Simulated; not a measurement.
Theory: DFT PBE, scalar-relativistic, plane waves, PAW. All cells share a 420 eV cutoff and Γ-centred k meshes spaced at most about 0.3 Å⁻¹ (about 0.25 or finer for metals, 2π included). No spin polarisation in the final relaxations.

These are static total energies at zero pressure.

Two forms of AlGaP2 were relaxed alike.

A.

```yaml
crystal:
  lattice:
    - [3.65178, 0.00000, 0.00000]
    - [0.00000, 3.65178, 0.00000]
    - [0.00000, 0.00000, 5.11936]
  atoms:
    - { symbol: Al, position: [0.50000, 0.50000, 0.50000] }
    - { symbol: Ga, position: [0.00000, 0.00000, 0.50000] }
    - { symbol: P, position: [0.50000, 0.50000, 0.00000] }
    - { symbol: P, position: [0.00000, 0.00000, 0.00000] }
```

B.

```yaml
crystal:
  lattice:
    - [2.71868, 0.00000, 0.00000]
    - [-1.35934, 2.35445, 0.00000]
    - [0.00000, 0.00000, 10.18986]
  atoms:
    - { symbol: Al, position: [0.00000, 0.00000, 0.50000] }
    - { symbol: Ga, position: [0.00000, 0.00000, 0.00000] }
    - { symbol: P, position: [0.00000, 0.00000, 0.74838] }
    - { symbol: P, position: [0.00000, 0.00000, 0.25162] }
```

Question: Which would you expect to be lower, and how large is the difference?

Answer: They are level within the accuracy (5 meV/atom apart, with A the lower in these runs). A has space group P4/mmm (No. 123), 17.1 Å³/atom and no gap on its mesh; B has space group P6/mmm (No. 191), 16.3 Å³/atom and no gap. Counting P atoms around Al and Ga (those within 1.25 times the shortest such distance or 1.15 times the sum of covalent radii), A and B both have Al 2, Ga 2. Even the lower one lies +0.15 eV/atom against the reference forms of the elements (uncorrected), so neither is stable at this level. Both come from invented guesses. A third cell relaxed alike, in P-4m2 (a Materials Project cell), lies 0.68 eV/atom below the lower of the two.

The k mesh leaves some 4 meV/atom of noise in the energy of each metallic cell. Cells relaxed within their symmetry can be saddle points.

Time and hardware: 3 of the runs behind this (PBE cell relaxation; inputs of 4 atoms) took 54 to 60 s of wall time each, on one thread of Intel Xeon Platinum 8488C (Sapphire Rapids). Launch command: `dft run input.yaml --threads 1 --pin off --max-ram 2560MiB --backend cpu --events-out ev --progress --plain --runs-dir out`. The hosts were shared with other jobs. The program was a development build.
